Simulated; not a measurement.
Input, command and steps of a relaxation.

```yaml
crystal:
  lattice:
    - [4.2157508475, -2.4311708577, -0.0379576808]
    - [4.2371556845, 2.4662197117, -0.0213753494]
    - [-2.7705982324, 0.0043481639, 4.9909292932]
  atoms:
    - { symbol: Li, position: [0.2358045714, 0.5104881039, 0.1166361058] }
    - { symbol: Li, position: [0.4254949632, 0.7014948642, 0.6871773675] }
    - { symbol: Mg, position: [0.8306701441, 0.1060412858, -0.0980044726] }
    - { symbol: Mg, position: [0.6231583231, 0.8982120344, 0.279111364] }
    - { symbol: Mg, position: [0.0382271744, 0.3137489672, 0.5248285141] }
basis:
  ecutwfc: 500
kpoints:
  mp_grid: { grid: [8, 8, 6] }
hamiltonian:
  xc: r2scan
scf:
  occupations: { method: gaussian, width: 0.1 }
output:
  forces: true
  stress: true
  eigenvalues: true
relax:
  adjacent_minimum: "off"
  f_tol: 0.025
  max_steps: 70
  cell: { stress_tol: 0.12 }
```

```bash
dft run input.yaml --threads 2 --pin off --max-ram 5120MiB --backend cpu --events-out ev --progress --plain --runs-dir out
```

The calculation used DFT r2SCAN, scalar-relativistic, plane waves, PAW.

Of 4 frames 4 are shown, positions in Å and forces in eV/Å; the SCF threshold varies from step to step. Steps run on the plane waves of an earlier cell, with a Pulay correction in the pressure. The basis is chosen afresh for the last frame, the zero of the energies, and can be on the way; energy and pressure step there, also at an unchanged geometry.

```xyz
5
Lattice="4.2158 -2.4312 -0.0380 4.2372 2.4662 -0.0214 -2.7706 0.0043 4.9909" Properties=species:S:1:pos:R:3:forces:R:3 pbc="T T T" step=1 free_energy_over_end_meV_per_atom=0.30 pressure_GPa=0.07
Li    2.8340    0.6862    0.5623    0.0000    0.0000    0.0050
Li    2.8622    0.6986    3.3985    0.0000    0.0000   -0.0040
Mg    4.2227   -1.7584   -0.5229    0.0000    0.0000   -0.0010
Mg    5.6596    0.7014    1.3502    0.0010   -0.0010   -0.0260
Mg    0.0365    0.6831    2.6112   -0.0010    0.0020    0.0250
5
Lattice="4.2286 -2.4463 -0.0262 4.2390 2.4622 -0.0084 -2.7610 0.0118 4.9743" Properties=species:S:1:pos:R:3:forces:R:3 pbc="T T T" step=2 free_energy_over_end_meV_per_atom=0.08 pressure_GPa=-0.02
Li    2.8397    0.6820    0.5752   -0.0010    0.0010    0.0000
Li    2.8750    0.6938    3.3963    0.0010   -0.0010    0.0000
Mg    4.2326   -1.7723   -0.5105    0.0000    0.0000    0.0000
Mg    5.6727    0.6912    1.3529    0.0010    0.0000    0.0060
Mg    0.0419    0.6847    2.6182   -0.0010    0.0000   -0.0060
5
Lattice="4.2269 -2.4535 -0.0128 4.2331 2.4622 -0.0002 -2.7458 0.0088 4.9634" Properties=species:S:1:pos:R:3:forces:R:3 pbc="T T T" step=3 free_energy_over_end_meV_per_atom=0.01 pressure_GPa=-0.01
Li    2.8377    0.6808    0.5818   -0.0010    0.0000   -0.0010
Li    2.8809    0.6879    3.3995    0.0010    0.0000    0.0010
Mg    4.2291   -1.7780   -0.4973    0.0000    0.0000    0.0000
Mg    5.6705    0.6861    1.3654    0.0010    0.0000    0.0060
Mg    0.0480    0.6827    2.6160   -0.0010    0.0000   -0.0060
5
Lattice="4.2269 -2.4535 -0.0128 4.2331 2.4622 -0.0002 -2.7458 0.0088 4.9634" Properties=species:S:1:pos:R:3:forces:R:3 pbc="T T T" step=4 free_energy_over_end_meV_per_atom=0.00 pressure_GPa=-0.01
Li    2.8377    0.6808    0.5818   -0.0010    0.0000   -0.0010
Li    2.8809    0.6879    3.3995    0.0010    0.0000    0.0010
Mg    4.2291   -1.7780   -0.4973    0.0000    0.0000    0.0000
Mg    5.6705    0.6861    1.3654    0.0010    0.0000    0.0060
Mg    0.0480    0.6827    2.6160   -0.0010    0.0000   -0.0060
```

It took 3 min on 2 threads of Arm Neoverse V1, on a shared host, peak memory 0.88 GiB.